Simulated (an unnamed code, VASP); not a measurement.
# TiS3: VASP and the unnamed code over several settings

```
Ti S
1.0
     4.94760    0.00000    0.00000
     0.00000    3.37870    0.00000
    -1.15954    0.00000    8.67071
Ti S
2 6
Direct
  0.71280 0.75000 0.84900
  0.28720 0.25000 0.15100
  0.11170 0.75000 0.32700
  0.88830 0.25000 0.67300
  0.23990 0.75000 0.94860
  0.76010 0.25000 0.05140
  0.53860 0.75000 0.32360
  0.46140 0.25000 0.67640
```

Single points on this cell with VASP 6.6.1 and the unnamed code. Each row is one pair of runs. Alike in all rows: spin: off; k mesh: 5 × 6 × 3; smearing: fermi-dirac, width 0.05 eV; VASP's potentials, cutoff: VASP PAW LDA potentials, release 64 (Ti_sv, S), 520 eV; the unnamed code's potentials, cutoff: unnamed-code PAW, 420 eV.

| level | gap on the k mesh at the Fermi level (eV), VASP | gap on the k mesh at the Fermi level (eV), the unnamed code | least direct gap on the mesh (eV), VASP | least direct gap on the mesh (eV), the unnamed code | pressure (GPa), VASP | pressure (GPa), the unnamed code |
| --- | --- | --- | --- | --- | --- | --- |
| LDA | 0.20 | 0.20 | 0.22 | 0.22 | -5.7 | -5.3 |
| LDA+U (Ti d U = 2 eV) | 0.37 | 0.49 | 0.39 | 0.51 | -3.9 | -4.1 |
| LDA+U (Ti d U = 3 eV) | 0.46 | 0.67 | 0.48 | 0.68 | -3.1 | -3.5 |
| LDA+U (Ti d U = 4 eV) | 0.56 | 0.72 | 0.57 | 0.88 | -2.4 | -2.9 |
| LDA+U (Ti d U = 5 eV) | 0.65 | 0.72 | 0.67 | 1.07 | -1.6 | -2.2 |
| LDA+U (Ti d U = 6 eV) | 0.74 | 0.72 | 0.76 | 1.11 | -0.8 | -1.5 |
| LDA+U (Ti d U = 8 eV) | ? | 0.72 | ? | 1.18 | ? | 0.0 |

Fill in what VASP gave in row 7.

gap on the k mesh at the Fermi level (eV): 0.75; least direct gap on the mesh (eV): 0.94; pressure (GPa): 0.8.

Caveats: forces of over 1 eV/Å show positions far from the minimum, so gaps and moduli don't describe the material at rest (some rows); an odd mesh through Γ misses points on the zone boundary, where band edges often lie (VASP); odd divisions of the mesh miss points on the zone boundary, where band edges often lie, so the gap on the mesh can be too wide (unnamed code); the PAW data sets come from PBE, with cores solved anew for the run's functional, which leaves a small shift of forces and pressure (unnamed code).

Wall times: LDA single point in the unnamed code, 3 s on 4 threads; LDA+U single point in the unnamed code (6 runs), 3.7 to 4.9 s each on 4 threads. They ran on Arm Neoverse V2 or Intel Xeon 6975P-C (Granite Rapids). The times give a sense of scale, and aren't a controlled comparison. The hosts were shared, and the unnamed code was a development build.
